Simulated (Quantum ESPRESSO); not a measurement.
Here is a Quantum ESPRESSO 7.5 calculation.

pw.in

```
&CONTROL
  calculation = 'scf'
  prefix = 'pwscf'
  outdir = './tmp'
  pseudo_dir = './pseudo'
  tprnfor = .true.
  tstress = .true.
  disk_io = 'nowf'
/
&SYSTEM
  ibrav = 0
  nat = 2
  ntyp = 2
  ecutwfc = 60
  ecutrho = 440
  nbnd = 22
  occupations = 'smearing'
  smearing = 'fd'
  degauss = 0.00367493
/
&ELECTRONS
  conv_thr = 4d-10
  electron_maxstep = 120
  mixing_beta = 0.5
/
ATOMIC_SPECIES
Ta   180.9479 Ta_pbe_v1.uspp.F.UPF
Ru   101.0700 Ru_ONCV_PBE-1.0.oncvpsp.upf
CELL_PARAMETERS angstrom
   3.1870000000    0.0000000000    0.0000000000
   0.0000000000    3.1870000000    0.0000000000
   0.0000000000    0.0000000000    3.1870000000
ATOMIC_POSITIONS crystal
Ta     0.5000000000    0.5000000000    0.5000000000
Ru     0.0000000000    0.0000000000    0.0000000000
K_POINTS automatic
8 8 8 0 0 0
```

Potentials or basis: SSSP 1.3 efficiency PBE.

The run is started by

```sh
$ OMP_NUM_THREADS=1 pw.x -in pw.in > pw.out
```

Problem. Estimate the band gap on the k mesh.

Solution. None (metal or under the smearing width).

Problem. What does it give for the pressure?

Solution. -3.1 GPa.

Spin-orbit coupling is left out, which matters for the levels of Ta.

Time and hardware: the PBE single point behind this (2 atoms in its input) took 22 s (wall time) on one thread of Arm Neoverse V2. The host was shared with other jobs.
